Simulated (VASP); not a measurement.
A calculation with VASP 6.6.1 of WO2 (ASE script, structure from a POSCAR):

run.py

```python
from ase.calculators.vasp import Vasp
from ase.dft.bandgap import bandgap
from ase.io import read

atoms = read('POSCAR')
calc = Vasp(
    directory='calc',
    xc='rpbe',
    pp='PBE',
    setups='minimal',
    prec='Accurate',
    encut=500,
    ediff=1e-06,
    ismear=0,
    sigma=0.05,
    lreal=False,
    lasph=True,
    nelm=100,
    algo='Fast',
    isif=2,
    lwave=False,
    lcharg=False,
    kpts=[10, 6, 6],
    gamma=True,
    nbands=27,
)
atoms.calc = calc

print('energy (eV):', atoms.get_potential_energy())
print('free energy (eV):', atoms.get_potential_energy(force_consistent=True))
print('forces (eV/A):')
print(atoms.get_forces())
print('stress (eV/A^3, Voigt):', atoms.get_stress())
print('Fermi level (eV):', calc.get_fermi_level())
gap, top, bottom = bandgap(calc)
print('band gap (eV):', gap, 'from (spin, k, band)', top, 'to', bottom)
```

The input POSCAR:

```
WO2
1.0
    3.2125574343      0.0000000000      0.0000000000
    0.0000000000      4.8370140000      0.0000000000
   -3.1778773065      0.0000000000      4.8044465663
W O
2 4
Direct
    0.0000000000      0.0000000000      0.5000000000
    0.0000000000      0.5000000000      0.0000000000
    0.7076610000      0.8022640000      0.7040495000
    0.2923390000      0.3022640000      0.7959505000
    0.2923390000      0.1977360000      0.2959505000
    0.7076610000      0.6977360000      0.2040495000
```

Potentials or basis: VASP PAW PBE potentials, release 64 (W, O).

Run with:

```bash
$ python run.py
```

The cell comes from a database or a generator and needn't be the stable form of this composition.

Write the same calculation in another form: native input, structure from a POSCAR.

As run:

Contents of INCAR:

```
ALGO     = Fast           # electronic algorithm
EDIFF    = 1E-6           # SCF threshold, eV
ENCUT    = 500            # plane-wave cutoff, eV
GGA      = RP             # functional
ISIF     = 2              # what is computed and relaxed
ISMEAR   = 0              # smearing method
LASPH    = True           # aspherical terms in the spheres
LCHARG   = True           # write CHGCAR
LELF     = True           # ELF
LREAL    = False          # projectors in reciprocal space
LVHAR    = True         
LWAVE    = False          # write WAVECAR
NELM     = 60             # most SCF steps
PREC     = Accurate       # precision mode
SIGMA    = 0.05           # smearing width, eV
```

KPOINTS

```
k-points
0
Gamma
  10 6 6
```

Contents of POSCAR:

```
WO2
1.0
    3.2125574343      0.0000000000      0.0000000000
    0.0000000000      4.8370140000      0.0000000000
   -3.1778773065      0.0000000000      4.8044465663
W O
2 4
Cartesian
   -1.5889386532      0.0000000000      2.4022232832
    0.0000000000      2.4185070000      0.0000000000
    0.0360186778      3.8805621997      3.3825682028
   -1.5902772033      1.4620551997      3.8241016467
   -0.0013385500      0.9564518003      1.4218783635
    1.6249573311      3.3749588003      0.9803449196
```

Potentials or basis: VASP PAW PBE potentials, release 64 (W, O).

The run is started by

```sh
$ cat potpaw_PBE.64/W/POTCAR potpaw_PBE.64/O/POTCAR > POTCAR
$ mpirun -np 1 vasp_std > vasp.out
```

Both were run:

|  | ASE script, structure from a POSCAR | native input, structure from a POSCAR |
| --- | --- | --- |
| Pressure | -15.0 GPa | -15.0 GPa |
| Largest force | 0.289 eV/Å | 0.289 eV/Å |
| Band gap on the k mesh | none (metal or under the smearing width) | none (metal or under the smearing width) |

Keys that steer only the numerical path or the files written may differ.

Caveat: so large a pressure means that the cell lies far from this level's equilibrium, or that cutoff or potentials fall short; the potentials were made for another functional, which shifts forces and pressure.

Of two timed runs behind this (RPBE single point; inputs of 6 atoms), the shorter needed 2 min of wall time and the longer 2.7 min, on one MPI rank of Intel Xeon 6975P-C (Granite Rapids). The hosts were shared, so the times are rough.
